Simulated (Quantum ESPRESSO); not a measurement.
Runs of Quantum ESPRESSO 7.5 on Si. Symmetry: Fd-3m, No. 227, cubic system. Conventional cell: a = 5.444 Å, b = 5.444 Å, c = 5.444 Å, α = 90.00°, β = 90.00°, γ = 90.00°. Si (site symmetry -43m) has 4 Si at 2.36 Å as nearest neighbours. 

```csv
level,potentials or basis,k mesh,cutoff (eV),k mesh of the self-consistent run,form of the LDA,mesh quality,gap on the mesh (eV)
PBE,SG15 PBE 1.2,4 × 4 × 4,816,8 × 8 × 8,-,coarse,(a)
PBE,SG15 PBE 1.2,4 × 4 × 4,327,8 × 8 × 8,-,coarse,0.72
LDA,PseudoDojo 0.4.1 SR LDA standard,4 × 4 × 4,435,8 × 8 × 8,PW92,coarse,0.63
PBEsol,PseudoDojo 0.4.1 SR PBEsol standard,16 × 16 × 16,490,16 × 16 × 16,-,not flagged,(b)
PBEsol,PseudoDojo 0.4.1 SR PBEsol standard,6 × 6 × 6,490,8 × 8 × 8,-,not flagged,0.61
```

Alike in all rows: task single point; no spin polarisation; cell as given; smearing fixed.

Problem. Estimate the missing entries.

Solution. (a) 0.71; (b) 0.48.

Caveats: some runs use coarse meshes.

A k mesh can miss the band edges.

Not every run made on this cell is shown here.

Wall times with 2 atoms in the input: LDA single point, 7.3 s; PBE single point (2 runs), 3.7 to 14 s each; PBEsol single point (2 runs), 25 to 45 s each. They ran on one thread of Arm Neoverse V2. This isn't a like-for-like benchmark. The hosts were shared with other jobs.
